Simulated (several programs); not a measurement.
## K2TiF6 (P-3m1) from semi-empirical methods to plane-wave DFT

A 9-atom cell of K2TiF6 started from a crystallographic database, relaxed with r2SCAN in the unnamed code, was computed with several methods. Space group P-3m1 (No. 164), trigonal; conventional cell a = 5.700 Å, c = 4.604 Å, 14.39 Å³ an atom. K has 12 F at 2.79–2.98 Å; Ti has 6 F at 1.87 Å; F has 1 Ti at 1.87 Å and 4 K at 2.79–2.98 Å. Spin-unpolarised throughout; all numbers are computed.

```cif
data_structure
_symmetry_space_group_name_H-M 'P-3m1'
_symmetry_Int_Tables_number 164
_cell_length_a 5.7003
_cell_length_b 5.7003
_cell_length_c 4.6036
_cell_angle_alpha 90.000
_cell_angle_beta 90.000
_cell_angle_gamma 120.000
_cell_volume 129.55
loop_
_atom_site_label
_atom_site_type_symbol
_atom_site_symmetry_multiplicity
_atom_site_Wyckoff_symbol
_atom_site_fract_x
_atom_site_fract_y
_atom_site_fract_z
_atom_site_occupancy
K1 K 2 d 0.33333 0.66667 0.70022 1
Ti1 Ti 1 a 0.00000 0.00000 0.00000 1
F1 F 6 i 0.15760 0.84240 0.22653 1
```

Gaps and times are for a single point on this cell; volume and bulk modulus come from each method's own relaxation or energy curve at fixed shape, which is too stiff where a cell has free coordinates or axes. Times are rough, from shared hosts (Intel Xeon 6975P-C; Intel Xeon Platinum 8488C). A double dagger marks a value from a curve with shape and coordinates held. PM6 (MOPAC), PM7 (MOPAC), GFN1-xTB (tblite), GFN2-xTB (tblite) treat a cluster of cells at its zone centre, which samples few k points: where these miss a band edge, the gap comes out too large for that reason alone. Gaps from k meshes are read at a limited set of points (mesh, symmetry points, PBE's band edges), so each method's own least gap may be somewhat smaller. xTB and the PM methods were fitted mostly to molecules, and can miss a solid's gap by electronvolts. Minimal bases can be far off for gaps. Times of the plane-wave ladder aren't listed, since it ran on unlike processors and cards. d marks a direct gap, i an indirect one (no mark: not told apart), a dash a value that wasn't computed or didn't pass its checks.

| method | kind | gap (eV) | own volume (Å³/atom) | bulk modulus (GPa) | atoms computed | processor time |
| --- | --- | --- | --- | --- | --- | --- |
| PBEsol | semilocal | – | 14.57 | – | 9 | – |
| light PBE (260 eV and a coarse mesh) | light plane-wave | 5.03 i | – | – | 9 | 1.6 s |
| PM7 (MOPAC) | semi-empirical | 12.66 | 13.52‡ | 118‡ | cluster | – |
| GFN1-xTB (tblite) | tight binding | 3.31 | – | – | cluster | – |
| PM6 (MOPAC) | semi-empirical | 12.28 | – | – | cluster | – |
| GFN2-xTB (tblite) | tight binding | 2.39 | 14.24‡ | 21‡ | cluster | – |
| PBE | semilocal | 5.00 i | 15.66 | 72‡ | 9 | – |
| LDA | semilocal | 4.93 i | 13.15 | – | 9 | – |
| r2SCAN | semilocal | 5.47 i | 14.39 | 88‡ | 9 | – |
| PBE/SZV (CP2K) | small basis | 4.43 i | 15.47‡ | 84‡ | 9 | – |
| PBE/DZVP (CP2K) | small basis | 4.94 i | 15.03‡ | 81‡ | 9 | – |
| HSE06 | hybrid | 7.14 i | – | – | 9 | – |
| PBE0 | hybrid | 7.94 i | – | – | 9 | – |
| Hartree-Fock | exact exchange | 18.05 d | – | – | 9 | – |
| DDH-PBE0 | hybrid | 10.21 d | – | – | 9 | – |

Against HSE06 (7.14 eV) and with closed or daggered gaps left aside, the nearest gap at the points sampled is that of PBE0 (+0.80 eV) and the farthest that of Hartree-Fock (+10.91 eV). HSE06 is only a yardstick of convenience: for gaps this wide it usually falls short of measured ones, so a larger value can be the better one.

Volumes against r2SCAN's: PBEsol +1.2 %, PBE +8.8 %, LDA -8.7 %.

Runs without a result: GLLB-SC (GPAW) (single point, out of time).
